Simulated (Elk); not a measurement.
## GdS: Fourier components of the all-electron density

```
Gd S
1.0
     0.00000    2.79560    2.79560
     2.79560    0.00000    2.79560
     2.79560    2.79560    0.00000
Gd S
1 1
Direct
  0.00000 0.00000 0.00000
  0.50000 0.50000 0.50000
```

Atom numbers follow the list: Gd1, S2.

Structure from Materials Project entry mp-510402 (possibly hypothetical), not relaxed further.

Semilocal functionals without a Hubbard term describe localised f shells poorly; where the shell is localised, the real material differs.

Runs of this kind can end on a higher state of the open shell or of the magnetic order, so this needn't be the ground state of the method.

Spin–orbit coupling is left out, though it moves levels of the heavy atoms by tenths of an eV or more.

Method: DFT, PBE, all-electron APW+lo, Dirac cores, scalar-relativistic bands in Elk 11.2.3 with local patches.

The runs use a Γ-centred 10×10×10 k mesh, Fermi–Dirac smearing of 0.0544 eV, R·Kmax = 8 on the mean sphere radius, lmax = 10, spin-polarised from start moments Gd1 up, ending with a cell moment of 6.73 μB; Elk's stock basis has no local orbital for empty d or f shells, so empty levels can lie too high; no run of a second program bears this one out, and levels, gaps and moments can depend on Elk's basis and start.

|F| is in electrons for the cell listed above (2 atoms), for atoms at rest (no thermal factor, no anomalous dispersion); h k l refer to that cell's reciprocal vectors, one member of each set of equal d and |F|.

Question: List the first reflections with d and |F|.

Answer: 
```csv
h k l,count,d (Å),sin θ/λ (1/Å),F modulus (e)
1 0 0,8,3.2281,0.155,43.10
1 0 1,6,2.7956,0.179,65.90
1 0 -1,12,1.9768,0.253,58.85
2 1 2,24,1.6858,0.297,37.14
0 2 0,8,1.6140,0.310,54.15
2 0 2,6,1.3978,0.358,50.73
1 3 1,24,1.2827,0.390,32.77
1 2 3,24,1.2502,0.400,47.99
3 3 2,24,1.1413,0.438,45.74
3 0 2,24,1.0760,0.465,29.70
3 0 0,8,1.0760,0.465,29.72
0 2 -2,12,0.9884,0.506,42.15
```

Question: What is F(000)?

Answer: The number of electrons in the cell, 80.

Timing: the Elk run behind this (2 atoms in its input) took 2.5 min of wall time on one thread (processor not recorded).
